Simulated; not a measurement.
**Sr2MnO4, single run**

input.yaml:

```yaml
crystal:
  lattice:
    - [0.0, 3.772039, 0.0]
    - [3.772039, 0.0, 0.0]
    - [1.88602, 1.88602, -6.223317]
  atoms:
    - { symbol: Sr, position: [0.356, 0.356, 0.288] }
    - { symbol: Sr, position: [0.644, 0.644, 0.712] }
    - { symbol: Mn, position: [0.0, 0.0, 0.0] }
    - { symbol: O, position: [0.5, 0.0, 0.0] }
    - { symbol: O, position: [0.0, 0.5, 0.0] }
    - { symbol: O, position: [0.157, 0.157, 0.686] }
    - { symbol: O, position: [0.843, 0.843, 0.314] }
  symmetry: { tolerance: 0.0003 }
kpoints:
  mp_grid: { grid: [5, 5, 5], shift: [0, 0, 0] }
magnetization:
  spin_polarized: false
scf:
  occupations: { method: gaussian, width: 0.0802 }
  max_iter: 1
hamiltonian:
  pseudopotentials: { kind: paw }
  xc: pbe
basis:
  ecutwfc: 420
output:
  forces: true
  stress: true
  eigenvalues: true
```

Run with:

```bash
dft run input.yaml --threads 1 --pin off --max-ram 2560MiB --backend cpu --events-out ev --progress --plain --runs-dir out
```

Origin of the cell: a database entry, scaled a little.

Output (shortened):

```
Pseudopotentials: kind: paw
Pseudopotential: Sr, paw, valence charge 10, recommended cutoff 420 eV (normal), Sr.paw
Pseudopotential: Mn, paw, valence charge 15, recommended cutoff 420 eV (normal), Mn.paw
Pseudopotential: O, paw, valence charge 6, recommended cutoff 420 eV (normal), O.paw
Functional definition: PBE
  exchange = pbe_x(kappa = kappa, mu = beta*pi^2/3)
  correlation = pbe_c(beta = beta)
Crystal: 7 atoms, lattice volume = 88.547 Å³
Basis set: ecut = 420 eV, 1721 PW (Γ), exchange–correlation on 54×54×96 points (8 copies of the dense FFT grid, shifted against one another)
Bands: 37, of which v1, the nominal top of the filled ones, is band 30 counted from 1 (29 counted from 0)
Symmetry: 16 space group operations
Space group: I4/mmm (ITA 139), of the structure as read, at distance tolerance 1.3e-3 Å
[… 7 lines left out …]
Initial density: superposition of atomic densities (neutral atoms: chi_scale 0, normalization atom), corrected by the library's trained network
Functional: x = pbe(κ = 0.804, μ = 0.219515), c = pbe(β = 0.066725)
SCF iter   1: F=—  HF=-13263.178537 eV  Δρ=1.36e-2  dr2=8.10e-2
Error: did not converge after 1 iterations: dr2 = 8.10e-2 (threshold 1.00e-7), under the density mixer `msr1`, which `scf.mixing.algorithm: auto` chose by the deck's other keys (type `scf.mixing.algorithm: msr1` to keep it); […]
```

Question: What went wrong?

Answer: It holds too few SCF iterations: `scf.max_iter` typed as 1. The calculation stopped without meeting its thresholds.

Time: 1.8 s on 1 thread of Arm Neoverse V2 (shared host), peak memory 0.32 GiB, from the program's own first density.
